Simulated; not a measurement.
Where the states of LiBi lie

```cif
data_structure
_symmetry_space_group_name_H-M 'P 1'
_symmetry_Int_Tables_number 1
_cell_length_a 3.3206
_cell_length_b 3.3206
_cell_length_c 4.3198
_cell_angle_alpha 90.000
_cell_angle_beta 90.000
_cell_angle_gamma 90.000
_cell_volume 47.63
loop_
_atom_site_label
_atom_site_type_symbol
_atom_site_fract_x
_atom_site_fract_y
_atom_site_fract_z
_atom_site_occupancy
Li1 Li 0.50000 0.50000 0.50000 1
Bi1 Bi 0.00000 0.00000 0.00000 1
```

The runs use the primitive cell with vectors (3.321, 0.000, 0.000), (0.000, 3.321, 0.000), (0.000, 0.000, 4.320) Å, to which the k mesh refers.

The cell is the one relaxed in the Materials Project (mp-22902), not relaxed further here; entries there can be hypothetical.

No spin–orbit coupling, which matters for the heavy atoms here.

Method: DFT, r2SCAN, all-electron LAPW, scalar-relativistic.

Sampling and basis: a Γ-centred 10×10×8 k mesh, Fermi–Dirac smearing of 0.03 eV, basis error target 0.5 meV/atom, no spin polarisation.

States per eV and cell, averaged over 0.6 eV, from -5.2 to 1.8 eV, with energies (bin centres) from the Fermi level; empty bins are left out. 

```json
{"E (eV)": "-5.0", "total": "0.02"}
{"E (eV)": "-4.4", "total": "0.50"}
{"E (eV)": "-3.8", "total": "0.84"}
{"E (eV)": "-3.2", "total": "0.95"}
{"E (eV)": "-2.6", "total": "1.09"}
{"E (eV)": "-2.0", "total": "1.04"}
{"E (eV)": "-1.4", "total": "0.74"}
{"E (eV)": "-0.8", "total": "0.77"}
{"E (eV)": "-0.2", "total": "0.69"}
{"E (eV)": "0.4", "total": "0.55"}
{"E (eV)": "1.0", "total": "0.51"}
{"E (eV)": "1.6", "total": "0.47"}
```

Run time: the run behind this (2 atoms in its input) took 36 s of wall time on one thread (processor not recorded). The program was a development build.
